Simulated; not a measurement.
# MoTe2 (Te2Mo-type): a single-point run

The task is a single-point run on MoTe2 (Te2Mo-type). The structure is shown as the input types it.

Method: DFT r2SCAN, scalar-relativistic, plane waves, PAW.

**Experimental background.**

Refinement of the X-ray pair distribution function of a ground, Te-flux-grown powder at 300 K gives a = 3.5186 Å and c = 13.9631 Å [11]. The smallest, indirect gap was measured in three ways on crystals grown by chemical vapour transport: 0.83 ± 0.05 eV from the threshold voltages of ionic-liquid-gated flakes at 270 K, 0.88 ± 0.05 eV from the extrapolated optical absorption edge at room temperature, and 0.96 ± 0.02 eV from tunnelling band onsets at 77 K [3]. The errors stand for band tails, the unknown energy of the phonon involved and sample-to-sample scatter, respectively [3]. Cooling widens the gap, which may explain part of the higher tunnelling value. Ellipsometry on exfoliated multilayers places the A exciton at 1.062 eV [10]; this is a bound state, so it lies below the direct quasiparticle gap. At 1550 nm the refractive index is about 4.84 in-plane and 3.3 out-of-plane [10], the latter being harder to determine by this technique. Photoemission from bulk-like flakes at 30–40 K gives a valence-band splitting at K of 252 meV, larger than in the monolayer and bilayer [8]. The splitting contains both spin-orbit and interlayer coupling, so a scalar-relativistic calculation is no match for it. The hole mass fitted at K along Γ–K is 1.56 m₀, about 2.5 times the value calculated in the same paper [8]; it depends on the fit range and should be used with caution.

Room-temperature Raman spectra of commercial crystals show E₂g² at 26.9, E₁g at 119.6 (edge plane only), A₁g at 173.3 and E₂g¹ at 234.0 cm⁻¹ with 632.8 nm excitation [1]. With 488 nm excitation, A₁g is at 174.47 cm⁻¹ and the high-frequency in-plane mode, there labelled E₂g², at 235.80 cm⁻¹ [2]; the two sets thus differ by 1–2 cm⁻¹. Bands at 143.3, 183.4, 201.7 and 207.4 cm⁻¹ are assigned to second-order processes at M [1] and are not zone-centre frequencies. The silent bulk modes B₂g (40.3 cm⁻¹), E₂u (117.2 cm⁻¹) and B₁u (168.9 cm⁻¹) are derived from a force-constant fit to N-layer Raman data [4]. The infrared-active E₁u mode appears at 235 cm⁻¹ in absorption spectra taken under pressure [5]. Resistivity indicates metallization at 15 GPa [6]. Muon spin rotation finds a local field that saturates at 200 mT at low temperature, read as long-range magnetic order below about 40 K [11]. A later study concludes that the host has no intrinsic magnetic order and that the signal comes from a magnetic muonium state [7]; on that reading the field does not describe the undisturbed crystal. In a few-layer film on sapphire with Te:Mo = 1.91, the Mo 3d₅/₂ and 3d₃/₂ binding energies are 227.8 and 230.9 eV, and those of Te 3d₅/₂ and 3d₃/₂ are 572.4 and 582.8 eV [9]. The separation of the two 3d₅/₂ levels, 344.7 eV [9], does not depend on the energy reference and is the safer quantity to compare.

Sources

[1] "Polarization analysis of first- and second-order Raman scattering from MoTe$_2$ single crystal" (2016, arXiv:1612.06218)
[2] "MBE growth of 2H-MoTe2 and 1T'-MoTe2 on 3D substrates" (2017, arXiv:1705.00651)
[3] "Surface transport and band gap structure of exfoliated 2H-MoTe$_2$ crystals" (2014, arXiv:1407.1219)
[4] "Unified description of the optical phonon modes in $N$-layer MoTe$_2$" (2015, arXiv:1509.02823)
[5] "Broadband infrared study of pressure-tunable Fano resonance and metallization transition in 2H-MoTe2" (2022, doi:10.1038/s41598-022-22089-0)
[6] "Superconductivity in Weyl Semimetal Candidate MoTe2" (2015, arXiv:1508.03502)
[7] "Hydrogen-impurity induced unconventional magnetism in semiconducting molybdenum ditelluride" (2022, arXiv:2206.03051)
[8] "Direct Measurement of the Electronic Structure and band gap nature of atomic-layer-thick 2H-MoTe2" (2020, arXiv:2001.05894)
[9] "Structural and Electrical Properties of MoTe$_2$ and MoSe$_2$ Grown by Molecular Beam Epitaxy" (2016, arXiv:1603.02656)
[10] "Optical Constants of Several Multilayer Transition Metal Dichalcogenides Measured by Spectroscopic Ellipsometry in the 300–1700 nm Range: High Index, Anisotropy, and Hyperbolicity" (2022, doi:10.1021/acsphotonics.2c00433)
[11] "Magnetism in Semiconducting Molybdenum Dichalcogenides" (2017, arXiv:1711.05392)

The runs below aren't set against these values.

## Step 1: Starting point

The structure is hexagonal, space group P6_3/mmc (No. 194). The conventional cell has a = 3.564 Å, b = 3.564 Å, c = 14.720 Å, α = 90.00°, β = 90.00°, γ = 120.00°. Around Te (site symmetry 3m) lie 3 Mo at 2.73 Å. Mo (site symmetry -6m2) is surrounded by 6 Te at 2.73 Å.

Structure file:

```
CELL_PARAMETERS angstrom
3.56368 0.00000 0.00000
-1.78184 3.08624 0.00000
0.00000 0.00000 14.71971
ATOMIC_POSITIONS crystal
Te 0.33333 0.66667 0.62844
Te 0.66667 0.33333 0.12844
Te 0.33333 0.66667 0.87156
Te 0.66667 0.33333 0.37156
Mo 0.33333 0.66667 0.25000
Mo 0.66667 0.33333 0.75000
```

## Step 2: Input and run

input.yaml reads:

```yaml
crystal:
  lattice:
    - [3.563679761386, 0.0, 0.0]
    - [-1.781839880693, 3.086237204312, 0.0]
    - [0.0, 0.0, 14.7197071926]
  atoms:
    - { symbol: Te, position: [0.3333333333333, 0.6666666666667, 0.6284395073] }
    - { symbol: Te, position: [0.6666666666667, 0.3333333333333, 0.1284395073] }
    - { symbol: Te, position: [0.3333333333333, 0.6666666666667, 0.8715604927] }
    - { symbol: Te, position: [0.6666666666667, 0.3333333333333, 0.3715604927] }
    - { symbol: Mo, position: [0.3333333333333, 0.6666666666667, 0.25], spin: 2.0 }
    - { symbol: Mo, position: [0.6666666666667, 0.3333333333333, 0.75], spin: 2.0 }
basis:
  ecutwfc: 500
  ecutrho_ratio: 4
kpoints:
  mp_grid: { grid: [8, 8, 2] }
hamiltonian:
  xc: r2scan
scf:
  occupations: { method: gaussian, width: 0.05 }
  mixing: { algorithm: broyden, beta: 0.95, ndim: 1, preconditioner: none }
  max_iter: 75
output:
  forces: true
  stress: true
magnetization:
  spin_polarized: true
```

Run with:

```sh
> dft run input.yaml --threads 4 --pin off --max-ram 7168MiB --backend cpu --events-out ev --progress --plain --runs-dir out
```

Q: Will this input give a usable result? If not, why, and what should change?

The run converged and reported no error, with warnings (seeded moment not kept, stability check not made). Its log warns: «the starting moments were not kept: the SCF closed with an absolute magnetisation of 6.0e-6 μB, where they sum to 4 μB in size (2 sites) ...»

The suspect setting: scf.mixing.algorithm is broyden; scf.mixing.beta is 0.95; scf.mixing.ndim is 1; scf.mixing.preconditioner is none. What could go wrong: mixing too aggressive. The cell is 15 Å long, and long cells are the most prone to it: the response to a density error grows as the square of its wavelength in a metal. Here it converged all the same; such a setting changes the road, not the converged state. Several mixing settings were changed at once, so this run can't tell how much each is to blame.

To check: delete scf.mixing.algorithm, scf.mixing.beta, scf.mixing.ndim and scf.mixing.preconditioner (the default then holds).

Of two timed runs behind this (inputs of 6 atoms), the shorter took 31 s of wall time and the longer 67 s, on 4 threads of Arm Neoverse V1. The machines were shared, and the program was a development build.
